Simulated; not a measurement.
## Two inputs for SnS with fluorine replacing S

Cell: a supercell of SnS (space group Aem2) built from a computed structure from the Materials Project (it need not be an observed phase), with all atoms left at the host's positions; its layers are parted by 8 Å of empty space, so it stands for a thin sheet, not for a bulk crystal.

```cif
data_Sn18S17F
_symmetry_space_group_name_H-M 'Cm'
_symmetry_Int_Tables_number 8
_cell_length_a 17.6399
_cell_length_b 17.3478
_cell_length_c 11.0151
_cell_angle_alpha 90.000
_cell_angle_beta 90.000
_cell_angle_gamma 90.000
loop_
_atom_site_label
_atom_site_type_symbol
_atom_site_symmetry_multiplicity
_atom_site_Wyckoff_symbol
_atom_site_fract_x
_atom_site_fract_y
_atom_site_fract_z
Sn1 Sn 4 b 0.2458 0.8333 0.8669
Sn2 Sn 4 b 0.4124 0.6667 0.8669
Sn3 Sn 2 a 0.5791 0.5000 0.8669
Sn4 Sn 2 a 0.4124 0.0000 0.8669
Sn5 Sn 4 b 0.5791 0.8333 0.8669
Sn8 Sn 2 a 0.7458 0.0000 0.8669
Sn10 Sn 2 a 0.2458 0.0000 0.1331
Sn11 Sn 4 b 0.4124 0.8333 0.1331
Sn12 Sn 4 b 0.5791 0.6667 0.1331
Sn14 Sn 2 a 0.5791 0.0000 0.1331
Sn15 Sn 4 b 0.7458 0.8333 0.1331
Sn18 Sn 2 a 0.9124 0.0000 0.1331
F F 2 a 0.2622 0.0000 0.9023
S20 S 4 b 0.4289 0.8333 0.9023
S21 S 4 b 0.5956 0.6667 0.9023
S23 S 2 a 0.5956 0.0000 0.9023
S24 S 4 b 0.7622 0.8333 0.9023
S27 S 2 a 0.9289 0.0000 0.9023
S28 S 4 b 0.2622 0.8333 0.0977
S29 S 4 b 0.4289 0.6667 0.0977
S30 S 2 a 0.5956 0.5000 0.0977
S31 S 2 a 0.4289 0.0000 0.0977
S32 S 4 b 0.5956 0.8333 0.0977
S35 S 2 a 0.7622 0.0000 0.0977
```

One atom of each set is listed; the run and its k-mesh use a cell of 36 atoms with edges of 11.02, 12.37, 12.37 Å.

Reference run. Level of theory: DFT, PBE, plane waves and PAW, scalar-relativistic, 420 eV cutoff, Γ-centred 2×2×2 k-points, Fermi–Dirac smearing 0.01 eV, cell charge +1.

Question: The input is changed as follows: `scf.occupations.width`: 0.01 → 0.3. What happens to V_zz (10²¹ V/m²) and η?

Answer: 

```tsv
site	V_zz reference	η reference	V_zz changed	η changed
Sn1	-20.9	0.88	-20.1	0.81
Sn2	-18.41	0.37	-17.74	0.37
Sn3	-17.13	0.21	-17.21	0.23
Sn4	-25.5	0.93	-23.6	0.78
Sn10	18.91	0.57	14.24	0.75
Sn14	-17.97	0.12	-17.25	0.22
Sn15	-18.25	0.50	-17.44	0.44
Sn18	-18.02	0.27	-17.33	0.32
F	2.45	0.37	2.37	0.26
S20	2.49	0.99	2.53	0.92
S24	-2.81	0.19	-2.63	0.41
S30	2.91	0.16	2.58	0.02
```

The largest change of V_zz is on Sn10, from 18.91 to 14.24. In per cent, |V_zz| changes by -25 to 0 on Sn, -3 on F, -11 to +2 on S (all sites that start above 0.5). Where |V_zz| stays above 0.1, η moves most on S24, from 0.19 to 0.41. The table leaves out 12 of the 24 sites, with |V_zz| up to 18.25; their tensors move by 0.64 at most along any direction. The statements above cover all sites. SCF iterations: 11 and 9. In the changed run the smearing of 0.30 eV is wide against a gap of 1.2 eV, so its values aren't converged ones.

On the reference run: The defect repeats with the cell of 36 atoms, so it feels its images: sites between two images don't show the values beside a lone defect, and zeros or small values of η there can come from the images' arrangement. S and Sn carry a gradient in the pure host already, so the values there aren't the defect's effect alone. A uniform background compensates the cell's charge. Without spin–orbit coupling (the program notes it for Sn) the gradients can shift by some per cent, and by up to a factor of two, as the program warns. The neighbours have not yet relaxed around the defect (largest force 0.93 eV/Å), so a real crystal will differ.

Of two timed runs behind this (inputs of 36 atoms), the shorter took 70 s of wall time and the longer 1.8 min, on 4 threads of Intel Xeon Platinum 8488C (Sapphire Rapids). Launch command: `dft run input.yaml --threads 4 --pin off --max-ram 8192MiB --backend cpu --events-out ev --progress --plain --runs-dir out`. The machines were shared, so the times are rough. The program was a development build.
